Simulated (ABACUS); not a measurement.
# FeNi (Tetrataenite) (P4/mmm) in ABACUS: equation of state

How stiff is FeNi (Tetrataenite) in PBE, and what volume does it want? The cell is scaled to several volumes.

Program: ABACUS 3.10.1. These are calculated values, not measurements. Logs are shortened: lines on timing, memory, paths and dates and some standing lists are left out, and cuts for length are marked.

### 1 Starting point

It takes space group P4/mmm (No. 123, tetragonal). The conventional cell has a = 2.533 Å, b = 2.533 Å, c = 3.582 Å, α = 90.00°, β = 90.00°, γ = 90.00°. Around Ni (site symmetry 4/mmm) lie 8 Fe at 2.53 Å and 4 Ni at 2.53 Å. Around Fe (site symmetry 4/mmm) lie 8 Ni at 2.53 Å and 4 Fe at 2.53 Å.

### 2 Equation of state, PBE, collinear spin, ferromagnetic start, 10.80 Å³/atom (volume scaled by 0.94)

Input file INPUT:

```
INPUT_PARAMETERS
suffix              FeNi
calculation         scf
basis_type          pw
pseudo_dir          ./
symmetry            1
dft_functional      pbe
ecutwfc             98
pseudo_rcut         10
nspin               2
nbands              23
ks_solver           dav
smearing_method     fd
smearing_sigma      0.00367493
scf_thr             1e-08
scf_nmax            100
mixing_type         broyden
mixing_beta         0.4
cal_force           1
cal_stress          1
kpar                4
```

Input file STRU:

```
ATOMIC_SPECIES
Ni 58.6934 Ni.upf
Fe 55.8450 Fe.upf

LATTICE_CONSTANT
1.8897261246

LATTICE_VECTORS
2.4812916134 0.0000000000 0.0000000000
0.0000000000 2.4812916134 0.0000000000
0.0000000000 0.0000000000 3.5088774414

ATOMIC_POSITIONS
Direct

Ni
0.0
1
0.5000000000 0.5000000000 0.5000000000 1 1 1 mag 1

Fe
0.0
1
0.0000000000 0.0000000000 0.0000000000 1 1 1 mag 3
```

Input file KPT:

```
K_POINTS
0
Gamma
10 10 8 0 0 0
```

Potentials or basis: PseudoDojo NC SR 0.4.1 PBE standard, plane waves.

Run with:

```console
OMP_NUM_THREADS=1 mpirun -np 4 abacus > log
```

running log:

```text
ABACUS v3.10.1

               Atomic-orbital Based Ab-initio Computation at UStc

 ------------------------------------------------------------------------------------

 READING GENERAL INFORMATION
                           global_out_dir = OUT.FeNi/
                           global_in_card = INPUT
                               pseudo_dir = ./
                              orbital_dir =
                                    DSIZE = 4
                                    GSIZE = 1

 READING UNITCELL INFORMATION
                                    ntype = 2
                  lattice constant (Bohr) = 1.88973
              lattice constant (Angstrom) = 1

 READING ATOM TYPE 1
                               atom label = Ni
                      L=0, number of zeta = 1
                      L=1, number of zeta = 1
                      L=2, number of zeta = 1
             number of atom for this type = 1
               magnetization of element 1 = 1

 READING ATOM TYPE 2
                               atom label = Fe
                      L=0, number of zeta = 1
                      L=1, number of zeta = 1
                      L=2, number of zeta = 1
             number of atom for this type = 1
               magnetization of element 2 = 3

                        TOTAL ATOM NUMBER = 2
DIRECT COORDINATES
    atom                   x                   y                   z     mag                  vx                  vy                  vz
taud_Ni1            0.5000000000        0.5000000000        0.5000000000  1.0000        0.0000000000        0.0000000000        0.0000000000
taud_Fe1            0.0000000000        0.0000000000        0.0000000000  3.0000        0.0000000000        0.0000000000        0.0000000000

                          Volume (Bohr^3) = 145.788
                             Volume (A^3) = 21.6035

 Lattice vectors: (Cartesian coordinate: in unit of a_0)
             +2.48129                  +0                  +0
                   +0            +2.48129                  +0
                   +0                  +0            +3.50888
 Reciprocal vectors: (Cartesian coordinate: in unit of 2 pi/a_0)
            +0.403016                  -0                  +0
                   -0           +0.403016                  -0
                   +0                  -0           +0.284991
 The esolver type has been set to : ksdft_pw

                PAO radial cut off (Bohr) = 10

 Read in pseudopotential file is Ni.upf
                     pseudopotential type = NC
          exchange-correlation functional = PBE
                 nonlocal core correction = 1
                        valence electrons = 18
                                     lmax = 2
                           number of zeta = 4
                     number of projectors = 6
                           L of projector = 0
[... 5 lines left out ...]
                PAO radial cut off (Bohr) = 10

 Read in pseudopotential file is Fe.upf
                     pseudopotential type = NC
          exchange-correlation functional = PBE
                 nonlocal core correction = 1
                        valence electrons = 16
                                     lmax = 2
                           number of zeta = 4
                     number of projectors = 6
                           L of projector = 0
                           L of projector = 0
                           L of projector = 1
                           L of projector = 1
                           L of projector = 2
                           L of projector = 2
     initial pseudo atomic orbital number = 20
 The readin total magnetization is 4

 SETUP THE ELECTRONS NUMBER
            electron number of element Ni = 18
      total electron number of element Ni = 18
            electron number of element Fe = 16
      total electron number of element Fe = 16
            AUTOSET number of electrons:  = 34
                           occupied bands = 17
                                   NBANDS = 23
                                   NLOCAL = 18

%%%%%%%%%%%%%%%%%%%%%%%%%%%%%%%%%%%%%%%%%%%%%%%%%%%%%%%%%%%%%%%%%%%%%%%%%%%%%%%%%%%%%%%%%%%%%%%%%%%%%%%%%%
 Warning: the number of valence electrons in pseudopotential > 10 for Ni: [Ar] 3d8 4s2
 Warning: the number of valence electrons in pseudopotential > 8 for Fe: [Ar] 3d6 4s2
 Pseudopotentials with additional electrons can yield (more) accurate outcomes, but may be less efficient.
 If you're confident that your chosen pseudopotential is appropriate, you can safely ignore this warning.
%%%%%%%%%%%%%%%%%%%%%%%%%%%%%%%%%%%%%%%%%%%%%%%%%%%%%%%%%%%%%%%%%%%%%%%%%%%%%%%%%%%%%%%%%%%%%%%%%%%%%%%%%%

 SETUP THE PLANE WAVE BASIS
 energy cutoff for charge/potential (unit:Ry) = 392
            fft grid for charge/potential = [ 30, 30, 45 ]
                        fft grid division = [ 1, 1, 1 ]
        big fft grid for charge/potential = [ 30, 30, 45 ]
                                     nbxx = 40500
                                     nrxx = 40500

 SETUP PLANE WAVES FOR CHARGE/POTENTIAL
                    number of plane waves = 19105
                         number of sticks = 681

 PARALLEL PW FOR CHARGE/POTENTIAL
     PROC   COLUMNS(POT)             PW
        1            681          19105
 --------------- sum -------------------
        1            681          19105
                            number of |g| = 1285
                                  max |g| = 35.4116
                                  min |g| = 0

----------- Double Check Mixing Parameters Begin ------------
mixing_type: broyden
mixing_beta: 0.4
mixing_gg0: 1
mixing_gg0_min: 0.1
mixing_beta_mag: 1.6
mixing_gg0_mag: 0
mixing_ndim: 8
----------- Double Check Mixing Parameters End ------------

 LATTICE VECTORS: (CARTESIAN COORDINATE: IN UNIT OF A0)
             +2.48129                  +0                  +0
                   +0            +2.48129                  +0
                   +0                  +0            +3.50888
                       right hand lattice = 1
                                   NORM_A = 2.48129
                                   NORM_B = 2.48129
                                   NORM_C = 3.50888
                           ALPHA (DEGREE) = 90
                           BETA  (DEGREE) = 90
                           GAMMA (DEGREE) = 90

 The lattice vectors have been changed (STRU_SIMPLE.cif)

(for optimal symmetric configuration:)
                             BRAVAIS TYPE = 5
                     BRAVAIS LATTICE NAME = 05. Tetrogonal P (simple)
                                    ibrav = 5
                                    IBRAV = 5
                                  BRAVAIS = SIMPLE TETROGONAL CELL
                       LATTICE CONSTANT A = 2.48129
                                C/A RATIO = 1.41413
Original cell was already a primitive cell.
                        ROTATION MATRICES = 16
              PURE POINT GROUP OPERATIONS = 16
                   SPACE GROUP OPERATIONS = 16
                              POINT GROUP = D_4h
               POINT GROUP IN SPACE GROUP = D_4h

 SETUP K-POINTS
                                    nspin = 2
                   Input type of k points = Monkhorst-Pack(Gamma)
                                   nkstot = 800
                       right hand lattice = 1
(for reciprocal lattice: )
                             BRAVAIS TYPE = 5
                     BRAVAIS LATTICE NAME = 05. Tetrogonal P (simple)
                                    ibrav = 5
                       right hand lattice = 1
(for k-lattice: )
                             BRAVAIS TYPE = 5
                     BRAVAIS LATTICE NAME = 05. Tetrogonal P (simple)
                                    ibrav = 5
                       right hand lattice = 1
                        ROTATION MATRICES = 16
                               nkstot_ibz = 105
K-POINTS REDUCTION ACCORDING TO SYMMETRY
     IBZ    DIRECT_X    DIRECT_Y    DIRECT_Z  WEIGHT  ibz2bz
       1  0.00000000  0.00000000  0.00000000  0.0013       0
       2  0.10000000  0.00000000  0.00000000  0.0050       1
       3  0.20000000  0.00000000  0.00000000  0.0050       2
       4  0.30000000  0.00000000  0.00000000  0.0050       3
       5  0.40000000  0.00000000  0.00000000  0.0050       4
       6  0.50000000  0.00000000  0.00000000  0.0025       5
[... 22 lines left out ...]
      29  0.20000000  0.10000000  0.12500000  0.0200     112
      30  0.30000000  0.10000000  0.12500000  0.0200     113
[... 75 further k points ...]

                               nkstot now = 105
[... K-POINTS DIRECT COORDINATES: 105 rows ...]

           k-point number in this process = 27
       minimum distributed K point number = 26
[... stars of the k points ...]
                             nks(nspin=2) = 54
                          nkstot(nspin=2) = 210

[... K-POINTS CARTESIAN COORDINATES: 54 rows ...]

[... K-POINTS DIRECT COORDINATES: 54 rows ...]

 SETUP PLANE WAVES FOR WAVE FUNCTIONS
     energy cutoff for wavefunc (unit:Ry) = 98
              fft grid for wave functions = [ 30, 30, 45 ]
                    number of plane waves = 3179
                         number of sticks = 213

 PARALLEL PW FOR WAVE FUNCTIONS
     PROC   COLUMNS(POT)             PW
        1            213           3179
 --------------- sum -------------------
        1            213           3179

 SETUP NONLOCAL PSEUDOPOTENTIALS IN PLANE WAVE BASIS
 Ni non-local projectors:
 projector 1 L=0
 projector 2 L=0
 projector 3 L=1
 projector 4 L=1
 projector 5 L=2
 projector 6 L=2
 Fe non-local projectors:
 projector 1 L=0
 projector 2 L=0
 projector 3 L=1
 projector 4 L=1
 projector 5 L=2
 projector 6 L=2
      TOTAL NUMBER OF NONLOCAL PROJECTORS = 36

 Init Non-Local PseudoPotential table :
 Init Non-Local-Pseudopotential done.

                                     npwx = 2429

 Make real space PAO into reciprocal space.
       max mesh points in Pseudopotential = 1001
     dq(describe PAO in reciprocal space) = 0.01
                                    max q = 1192

 number of pseudo atomic orbitals for Ni is 4
WARNING: norm of atomic wavefunction # 4 of atomic type Ni is 0.999945, renormalized

 number of pseudo atomic orbitals for Fe is 4
WARNING: norm of atomic wavefunction # 4 of atomic type Fe is 0.999905, renormalized

 -------------------------------------------
 SELF-CONSISTENT
 -------------------------------------------
                                 init_chg = atomic

 PW ALGORITHM --------------- ION=   1  ELEC=   1--------------------------------
 Notice: Threshold on eigenvalues was too large.
 hsover_error=0.34 > DRHO=0.125332
 Origin diag ethr = 0.01
 New diag ethr = 0.000368624
          total magnetism (Bohr mag/cell) = 3.31514
       absolute magnetism (Bohr mag/cell) = 3.39941
                        nelec for spin up = 18.6576
                      nelec for spin down = 15.3424

 Density error is 0.125308342921
                          Error Threshold = 0.000368624255786
----------------------------------------------------------
     Energy           Rydberg                 eV
----------------------------------------------------------
 E_KohnSham     -586.2189398136      -7975.9178569845
 E_Harris       -586.3357885176      -7977.5076651618
 E_Fermi        1.4443986244         19.6520514756
----------------------------------------------------------
[... 151 lines left out ...]
 Density error is 3.57355664573e-09
                          Error Threshold = 1.12933502575e-10
----------------------------------------------------------
     Energy           Rydberg                 eV
----------------------------------------------------------
 E_KohnSham     -586.2692338944      -7976.6021430585
 E_KS(sigma->0) -586.2689543551      -7976.5983397315
 E_Harris       -586.2694738859      -7976.6054083106
 E_band         -34.3570791669       -467.4520433075
 E_one_elec     -260.7294201202      -3547.4057498702
 E_Hartree      153.2873264856       2085.5810713898
 E_xc           -78.5049269489       -1068.1143275782
 E_Ewald        -400.3216542324      -5446.6555303459
 E_entropy(-TS) -0.0005590786        -0.0076066540
 E_descf        0.0000000000         0.0000000000
 E_exx          0.0000000000         0.0000000000
 E_Fermi        1.4312121526         19.4726403217
----------------------------------------------------------

 charge density convergence is achieved
 final etot is -7976.6021431 eV
 EFERMI = 19.472640322 eV

 STATE ENERGY(eV) AND OCCUPATIONS    NSPIN == 2
SPIN UP :
 1/27 kpoint (Cartesian) = 0.0000 0.0000 0.0000 (2429 pws)
       1       -84.3595     0.00125000
       2       -69.0308     0.00125000
       3       -44.7849     0.00125000
       4       -44.6974     0.00125000
       5       -44.6974     0.00125000
       6       -35.2938     0.00125000
[... 140 lines left out ...]
      22        31.2162        0.00000
      23        32.1165        0.00000

[... levels at 48 further k points ...]

------------------------------------------------------------------------------------------
 TOTAL-FORCE (eV/Angstrom)
------------------------------------------------------------------------------------------
                       Ni1         0.0000000000         0.0000000000         0.0000000000
                       Fe1         0.0000000000         0.0000000000         0.0000000000
------------------------------------------------------------------------------------------

----------------------------------------------------------------
 TOTAL-STRESS (KBAR)
----------------------------------------------------------------
       110.7290087114         0.0000000000         0.0000000000
         0.0000000000       110.7290087114        -0.0000000000
         0.0000000000        -0.0000000000       111.1165230970
----------------------------------------------------------------
 TOTAL-PRESSURE: 110.858180 KBAR

 --------------------------------------------
 !FINAL_ETOT_IS -7976.6021430584714835 eV
 --------------------------------------------
```

It took 22 s on 4 MPI ranks of AMD EPYC 9R05 (Zen 5), shared host; peak memory 0.52 GiB.

What came out:

| Quantity | Value |
| --- | --- |
| Free energy | -7976.6021 eV |
| Pressure | 11.1 GPa |
| Band gap on the k mesh | none (metal or under the smearing width) |
| Net moment | 3.29 μB per cell |
| Absolute moment | 3.60 μB per cell |

### 3 Equation of state, PBE, collinear spin, ferromagnetic start, 11.03 Å³/atom (volume scaled by 0.96)

INPUT is that of step 2.

STRU: that of step 2 with these lines changed.

```diff
@@ -8,5 +8,5 @@
 LATTICE_VECTORS
-2.4812916134 0.0000000000 0.0000000000
-0.0000000000 2.4812916134 0.0000000000
-0.0000000000 0.0000000000 3.5088774414
+2.4987660737 0.0000000000 0.0000000000
+0.0000000000 2.4987660737 0.0000000000
+0.0000000000 0.0000000000 3.5335886601
```

KPT is that of step 2.

Potentials or basis: PseudoDojo NC SR 0.4.1 PBE standard, plane waves.

Run with:

```console
OMP_NUM_THREADS=1 mpirun -np 4 abacus > log
```

It took 23 s on 4 MPI ranks of AMD EPYC 9R05 (Zen 5), shared host; peak memory 0.56 GiB.

It converged, with:

```yaml
Free_energy: -7976.6270 eV
Pressure: 6.3 GPa
Band_gap_on_the_k_mesh: none (metal or under the smearing width)
Net_moment: 3.32 μB per cell
Absolute_moment: 3.63 μB per cell
```

### 4 Equation of state, PBE, collinear spin, ferromagnetic start, 11.26 Å³/atom (volume scaled by 0.98)

INPUT is that of step 3.

STRU: that of step 3 with these lines changed.

```diff
@@ -8,5 +8,5 @@
 LATTICE_VECTORS
-2.4987660737 0.0000000000 0.0000000000
-0.0000000000 2.4987660737 0.0000000000
-0.0000000000 0.0000000000 3.5335886601
+2.5159994878 0.0000000000 0.0000000000
+0.0000000000 2.5159994878 0.0000000000
+0.0000000000 0.0000000000 3.5579590072
```

KPT is that of step 3.

Run with:

```console
OMP_NUM_THREADS=1 mpirun -np 4 abacus > log
```

Wall time 22 s (4 MPI ranks of AMD EPYC 9R05 (Zen 5), shared host); peak memory 0.56 GiB.

The run converged. Its results:

- Free energy: -7976.6391 eV
- Pressure: 2.1 GPa
- Band gap on the k mesh: none (metal or under the smearing width)
- Net moment: 3.35 μB per cell
- Absolute moment: 3.67 μB per cell

### 5 Equation of state, PBE, collinear spin, ferromagnetic start, 11.49 Å³/atom

INPUT is that of step 4.

STRU: that of step 4 with these lines changed.

```diff
@@ -8,5 +8,5 @@
 LATTICE_VECTORS
-2.5159994878 0.0000000000 0.0000000000
-0.0000000000 2.5159994878 0.0000000000
-0.0000000000 0.0000000000 3.5579590072
+2.5330000000 0.0000000000 0.0000000000
+0.0000000000 2.5330000000 0.0000000000
+0.0000000000 0.0000000000 3.5820000000
```

KPT is that of step 4.

Run with:

```console
OMP_NUM_THREADS=1 mpirun -np 4 abacus > log
```

Wall time 11 s (4 MPI ranks of AMD EPYC 9R05 (Zen 5), shared host); peak memory 0.56 GiB.

The run converged. Its results:

| Quantity | Value |
| --- | --- |
| Free energy | -7976.6398 eV |
| Pressure | -1.6 GPa |
| Band gap on the k mesh | none (metal or under the smearing width) |
| Net moment | 3.38 μB per cell |
| Absolute moment | 3.71 μB per cell |

### 6 Equation of state, PBE, collinear spin, ferromagnetic start, 11.72 Å³/atom (volume scaled by 1.02)

INPUT is that of step 5.

STRU: that of step 5 with these lines changed.

```diff
@@ -8,5 +8,5 @@
 LATTICE_VECTORS
-2.5330000000 0.0000000000 0.0000000000
-0.0000000000 2.5330000000 0.0000000000
-0.0000000000 0.0000000000 3.5820000000
+2.5497753233 0.0000000000 0.0000000000
+0.0000000000 2.5497753233 0.0000000000
+0.0000000000 0.0000000000 3.6057225456
```

KPT is that of step 5.

Potentials or basis: PseudoDojo NC SR 0.4.1 PBE standard, plane waves.

Run with:

```console
OMP_NUM_THREADS=1 mpirun -np 4 abacus > log
```

It took 11 s on 4 MPI ranks of AMD EPYC 9R05 (Zen 5), shared host; peak memory 0.56 GiB.

Results (log left out):

```
Free energy            : -7976.6305 eV
Pressure               : -4.9 GPa
Band gap on the k mesh : none (metal or under the smearing width)
Net moment             : 3.41 μB per cell
Absolute moment        : 3.75 μB per cell
```

[end of part 1 of 2]
